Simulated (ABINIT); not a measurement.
# SnSb (Stistaite) (R-3m) in ABINIT: single point with PBE

Aim: the single point of SnSb (Stistaite) with PBE.

Everything below comes from runs of ABINIT 10.8.3 (patched build). Logs are shortened: lines on timing, memory, paths and dates and some standing lists are left out, and cuts for length are marked. The log counts tension as positive stress, the text compression.

## 1. The structure

The structure is trigonal, space group R-3m (No. 166). The conventional cell has a = 4.307 Å, b = 4.307 Å, c = 10.721 Å, α = 90.00°, β = 90.00°, γ = 120.00°. Sb (site symmetry -3m) has 6 Sn at 3.06 Å as nearest neighbours. Sn (site symmetry -3m) is surrounded by 6 Sb at 3.06 Å.

## 2. Single point, PBE

Contents of run.abi:

```
pp_dirpath "./"
pseudos "Sb.upf, Sn.upf"

acell 3*1.0
rprim
     4.0693639815     2.3494483902     6.7534038148
    -4.0693639815     2.3494483902     6.7534038148
     0.0000000000    -4.6988967803     6.7534038148
ntypat 2
znucl 51 50
natom 2
typat 1 2
xred
     0.5000000000     0.5000000000     0.5000000000
     0.0000000000     0.0000000000     0.0000000000

ecut 36.0

kptopt 1
ngkpt 6 6 6
nshiftk 1
shiftk 0.0 0.0 0.0

ixc 11

nband 19
occopt 3
tsmear 0.00183747

nstep 100
tolvrs 1.0e-10

iomode 3
prtwf 0
prtden 0
prteig 0
prtebands 0
enunit 1
prtvol 2
```

Potentials or basis: PseudoDojo NC SR PBE v0.4.1 standard.

Launch:

```console
abinit run.abi > log 2>&1
```

run.abo:

```text
.Version 10.8.3 of ABINIT
 Symmetries : space group R-3 m (#166); Bravais hR (rhombohedral)
================================================================================
 Values of the parameters that define the memory need of the present run
     intxc =       0    ionmov =       0      iscf =       7    lmnmax =       6
     lnmax =       6     mgfft =      48  mpssoang =       3    mqgrid =    3001
     natom =       2  nloc_mem =       1    nspden =       1   nspinor =       1
    nsppol =       1      nsym =      12    n1xccc =    2501    ntypat =       2
    occopt =       3   xclevel =       2
       mpw =        4014          nfft =      110592          nkpt =          32
================================================================================
================================================================================

--------------------------------------------------------------------------------
------------- Echo of variables that govern the present computation ------------
--------------------------------------------------------------------------------
 -outvars: echo values of preprocessed input variables --------
            acell      1.0000000000E+00  1.0000000000E+00  1.0000000000E+00 Bohr
              amu      1.21753000E+02  1.18710000E+02
             ecut      3.60000000E+01 Hartree
           enunit           1
              ixc          11
         kptrlatt        6    0    0      0    6    0      0    0    6
          kptrlen      4.88323678E+01
            natom           2
            nband          19
            ngfft          48      48      48
             nkpt          32
            nstep         100
             nsym          12
           ntypat           2
           occopt           3
           prtden           0
        prtebands           0
           prteig           0
           prtvol           2
            prtwf           0
            rprim      4.0693639815E+00  2.3494483902E+00  6.7534038148E+00
                      -4.0693639815E+00  2.3494483902E+00  6.7534038148E+00
                       0.0000000000E+00 -4.6988967803E+00  6.7534038148E+00
          spgroup         166
           tolvrs      1.00000000E-10
           tsmear      1.83747000E-03 Hartree
            typat      1  2
           xangst      1.1138819464E-16  2.6458806806E-11  5.3606210886E+00
                       0.0000000000E+00  0.0000000000E+00  0.0000000000E+00
            xcart      2.1049318152E-16  4.9999898482E-11  1.0130105722E+01
                       0.0000000000E+00  0.0000000000E+00  0.0000000000E+00
             xred      5.0000000000E-01  5.0000000000E-01  5.0000000000E-01
                       0.0000000000E+00  0.0000000000E+00  0.0000000000E+00
            znucl       51.00000   50.00000

================================================================================

 chkinp: Checking input parameters for consistency.

================================================================================
== DATASET  1 ==================================================================

--- !DatasetInfo
iteration_state: {dtset: 1, }
dimensions: {natom: 2, nkpt: 32, mband: 19, nsppol: 1, nspinor: 1, nspden: 1, mpw: 4014, }
cutoff_energies: {ecut:  36.0, pawecutdg:  -1.0, }
electrons: {nelect:   2.90000000E+01, charge:   0.00000000E+00, occopt:   3.00000000E+00, tsmear:   1.83747000E-03, }
meta: {optdriver: 0, ionmov: 0, optcell: 0, iscf: 7, paral_kgb: 0, }
...

 Exchange-correlation functional for the present dataset will be:
  GGA: Perdew-Burke-Ernzerhof functional - ixc=11
  J.P.Perdew, K.Burke, M.Ernzerhof, PRL 77, 3865 (1996)

 Real(R)+Recip(G) space primitive vectors, cartesian coordinates (Bohr,Bohr^-1):
 R(1)=  4.0693640  2.3494484  6.7534038  G(1)=  0.1228693  0.0709386  0.0493578
 R(2)= -4.0693640  2.3494484  6.7534038  G(2)= -0.1228693  0.0709386  0.0493578
 R(3)=  0.0000000 -4.6988968  6.7534038  G(3)=  0.0000000 -0.1418773  0.0493578
 Unit cell volume ucvol=  3.8740606E+02 bohr^3
 Angles (23,13,12)=  5.92891996E+01  5.92891996E+01  5.92891996E+01 degrees

 getcut: wavevector=  0.0000  0.0000  0.0000  ngfft=  48  48  48
[... 95 lines left out ...]
  1.65E-19 2.00E-18 5.20E-15 7.12E-16 6.73E-14 1.24E-12 8.81E-12 1.23E-11
  1.43E-11 6.84E-12 8.17E-06
   0.1667  0.1667  0.0000    1  1.48152E-09 kpt; spin; max resid(k); each band:
[... 96 lines left out ...]
  1.60E-17 2.54E-17 3.37E-17 2.52E-17 3.95E-18 1.73E-18 9.58E-19 1.68E-18
  2.27E-18 4.97E-19 1.28E-13 3.09E-14 2.49E-13 1.60E-13 2.50E-12 3.82E-10
  2.86E-10 2.29E-10 2.10E-08
   0.5000  0.5000  0.3333    1  1.03298E-09 kpt; spin; max resid(k); each band:
  2.97E-17 3.04E-17 3.09E-17 1.66E-17 4.91E-18 1.37E-18 1.49E-18 2.53E-18
  1.68E-18 8.85E-19 2.97E-14 6.42E-15 3.14E-12 2.40E-13 1.69E-12 4.27E-11
  2.29E-10 4.14E-10 1.03E-09
  -0.3333  0.5000  0.3333    1  1.05202E-06 kpt; spin; max resid(k); each band:
  2.11E-17 2.24E-17 2.70E-17 3.69E-17 6.10E-18 1.25E-18 1.20E-18 2.12E-18
  8.60E-19 1.32E-18 3.87E-14 1.20E-13 7.59E-13 6.82E-14 8.42E-12 5.11E-11
  1.12E-08 1.06E-08 1.05E-06
   0.5000  0.5000  0.5000    1  1.80262E-09 kpt; spin; max resid(k); each band:
  3.04E-17 3.04E-17 1.81E-17 4.80E-18 4.22E-18 1.24E-18 1.25E-18 2.39E-18
  9.45E-19 9.22E-19 1.40E-15 2.30E-15 1.78E-14 2.57E-14 1.00E-15 4.05E-10
  6.07E-10 2.96E-11 1.80E-09
 reduced coordinates (array xred) for    2 atoms
       0.500000000000      0.500000000000      0.500000000000
       0.000000000000      0.000000000000      0.000000000000
 rms dE/dt=  0.0000E+00; max dE/dt=  0.0000E+00; dE/dt below (all hartree)
    1       0.000000000000      0.000000000000      0.000000000000
    2       0.000000000000      0.000000000000      0.000000000000

 cartesian coordinates (angstrom) at end:
    1      0.00000000000000     0.00000000002646     5.36062108858961
    2      0.00000000000000     0.00000000000000     0.00000000000000

 cartesian forces (hartree/bohr) at end:
    1     -0.00000000000000    -0.00000000000000    -0.00000000000000
    2     -0.00000000000000    -0.00000000000000    -0.00000000000000
 frms,max,avg= 0.0000000E+00 0.0000000E+00   0.000E+00  0.000E+00  0.000E+00 h/b

 cartesian forces (eV/Angstrom) at end:
    1     -0.00000000000000    -0.00000000000000    -0.00000000000000
    2     -0.00000000000000    -0.00000000000000    -0.00000000000000
 frms,max,avg= 0.0000000E+00 0.0000000E+00   0.000E+00  0.000E+00  0.000E+00 e/A
 length scales=  1.000000000000  1.000000000000  1.000000000000 bohr
              =  0.529177210544  0.529177210544  0.529177210544 angstroms
 Fermi (or HOMO) energy (eV) =   6.18397   Average Vxc (eV)= -10.30575
 Eigenvalues (   eV  ) for nkpt=  32  k points:
 kpt#   1, nband= 19, wtk=  0.00463, kpt=  0.0000  0.0000  0.0000 (reduced coord)
 -22.53692  -22.53692  -22.52683  -22.52644  -22.52644  -15.11173  -15.11173  -15.10382
 -15.10382  -15.10367   -5.41563    3.93923    5.41797    5.61337    5.61337   10.92610
  10.92610   10.99050   11.63012
 kpt#   2, nband= 19, wtk=  0.02778, kpt=  0.1667  0.0000  0.0000 (reduced coord)
 -22.53657  -22.53647  -22.52673  -22.52652  -22.52614  -15.11506  -15.11453  -15.10362
 -15.10200  -15.10166   -5.10141    2.16546    5.49423    5.64862    6.65552    9.67917
   9.68640    9.96670   11.75082
 kpt#   3, nband= 19, wtk=  0.02778, kpt=  0.3333  0.0000  0.0000 (reduced coord)
 -22.53552  -22.53517  -22.52586  -22.52470  -22.52431  -15.12217  -15.12110  -15.10328
 -15.09736  -15.09716   -4.19183   -0.19865    5.74730    5.85892    7.25245    8.03781
   8.07816    8.65949   13.26933
 kpt#   4, nband= 19, wtk=  0.01389, kpt=  0.5000  0.0000  0.0000 (reduced coord)
 -22.53511  -22.53485  -22.52566  -22.52380  -22.52335  -15.12579  -15.12451  -15.10315
 -15.09491  -15.09486   -3.20275   -1.71655    6.08783    6.15682    7.17305    7.26367
   7.58311    7.92301   15.76289
 kpt#   5, nband= 19, wtk=  0.02778, kpt=  0.1667  0.1667  0.0000 (reduced coord)
[... 96 lines left out ...]
 -22.53695  -22.53413  -22.52585  -22.52364  -22.52279  -15.13059  -15.11777  -15.10191
 -15.09533  -15.09310   -2.72948   -1.00557    1.98945    4.52918    5.25455    9.91654
  10.75146   12.17926   13.50343
 kpt#  30, nband= 19, wtk=  0.02778, kpt=  0.5000  0.5000  0.3333 (reduced coord)
 -22.53573  -22.53473  -22.52592  -22.52398  -22.52351  -15.12855  -15.12000  -15.10195
 -15.09664  -15.09437   -3.23593   -1.28440    4.11051    4.93874    5.72095    9.15405
   9.67188   10.75873   12.61968
 kpt#  31, nband= 19, wtk=  0.02778, kpt= -0.3333  0.5000  0.3333 (reduced coord)
 -22.53709  -22.53426  -22.52527  -22.52496  -22.52238  -15.13011  -15.11825  -15.09973
 -15.09927  -15.09146   -2.73186   -1.06663    2.76001    2.94667    7.21067    7.94403
  12.19779   12.52556   13.01036
 kpt#  32, nband= 19, wtk=  0.00463, kpt=  0.5000  0.5000  0.5000 (reduced coord)
 -22.53477  -22.53477  -22.52532  -22.52385  -22.52385  -15.12516  -15.12516  -15.10243
 -15.09567  -15.09567   -3.26207   -1.78791    6.21968    6.21968    7.33535    7.33535
   7.72174    8.08202   15.69841
 Total charge density [el/Bohr^3]
)     Maximum=    1.4817E+00  at reduced coord.    0.4375    0.5625    0.5625
)Next maximum=    1.4817E+00  at reduced coord.    0.5625    0.4375    0.5625
)     Minimum=    1.6235E-04  at reduced coord.    0.0000    0.0000    0.0000
)Next minimum=    3.6993E-04  at reduced coord.    0.5000    0.5000    0.5000
   Integrated=    2.9000E+01

--- !EnergyTerms
iteration_state     : {dtset: 1, }
comment             : Components of total free energy in Hartree
kinetic             :  1.00228492415712E+02
hartree             :  3.93646172529646E+01
xc                  : -4.47949111284659E+01
Ewald energy        : -1.03178387734625E+02
psp_core            :  4.43952380163477E+00
local_psp           : -1.24046581561573E+02
non_local_psp       : -4.17738038802576E+01
internal            : -1.69761050834610E+02
'-kT*entropy'       : -3.32878242692811E-04
total_energy        : -1.69761383712853E+02
total_energy_eV     : -4.61944258186263E+03
band_energy         : -1.33312502402965E+01
...

 Cartesian components of stress tensor (hartree/bohr^3)
  sigma(1 1)= -3.80192051E-05  sigma(3 2)= -5.63739559E-14
  sigma(2 2)= -3.80192053E-05  sigma(3 1)=  0.00000000E+00
  sigma(3 3)= -1.92487501E-05  sigma(2 1)=  0.00000000E+00

-Cartesian components of stress tensor (GPa)         [Pressure=  9.3448E-01 GPa]
- sigma(1 1)= -1.11856363E+00  sigma(3 2)= -1.65857904E-09
- sigma(2 2)= -1.11856364E+00  sigma(3 1)=  0.00000000E+00
- sigma(3 3)= -5.66317779E-01  sigma(2 1)=  0.00000000E+00

== END DATASET(S) ==============================================================
================================================================================

 -outvars: echo values of variables after computation  --------
            acell      1.0000000000E+00  1.0000000000E+00  1.0000000000E+00 Bohr
           etotal     -1.6976138371E+02
            fcart     -0.0000000000E+00 -0.0000000000E+00 -0.0000000000E+00
                      -0.0000000000E+00 -0.0000000000E+00 -0.0000000000E+00
            rprim      4.0693639815E+00  2.3494483902E+00  6.7534038148E+00
                      -4.0693639815E+00  2.3494483902E+00  6.7534038148E+00
                       0.0000000000E+00 -4.6988967803E+00  6.7534038148E+00
           strten     -3.8019205092E-05 -3.8019205258E-05 -1.9248750056E-05
                      -5.6373955892E-14  0.0000000000E+00  0.0000000000E+00
           xangst      1.1138819464E-16  2.6458806806E-11  5.3606210886E+00
                       0.0000000000E+00  0.0000000000E+00  0.0000000000E+00
             xred      5.0000000000E-01  5.0000000000E-01  5.0000000000E-01
                       0.0000000000E+00  0.0000000000E+00  0.0000000000E+00
 Calculation completed.
```

Run time: 1.8 min. Hardware: 1 thread of Intel Xeon at 2.70GHz, shared host; peak memory 0.12 GiB.

Results:

```
Free energy                                           : -4619.4426 eV
Band gap on the k mesh                                : none (metal or under the smearing width)
Valence electrons inside the program's atomic spheres : Sb 11.21; Sn 10.54
```

Levels at points of the mesh, in eV from the Fermi level:
| k point | band 11 | band 12 | band 13 | band 14 | band 15 | band 16 | band 17 | band 18 | band 19 |
| --- | --- | --- | --- | --- | --- | --- | --- | --- | --- |
| (0.00, 0.00, 0.00) | -11.60 | -2.24 | -0.77 | -0.57 | -0.57 | 4.74 | 4.74 | 4.81 | 5.45 |
| (0.50, 0.00, 0.00) | -9.39 | -7.90 | -0.10 | -0.03 | 0.99 | 1.08 | 1.40 | 1.74 | 9.58 |
| (0.50, 0.50, 0.00) | -9.02 | -5.38 | -5.01 | -2.81 | -2.68 | 2.70 | 6.99 | 7.04 | 9.27 |
| (0.50, 0.50, 0.50) | -9.45 | -7.97 | 0.04 | 0.04 | 1.15 | 1.15 | 1.54 | 1.90 | 9.51 |

Caveat: the cutoff is too short for stress, so the log's stress isn't used. The run has no spin-orbit coupling, so splittings on Sb are missing.
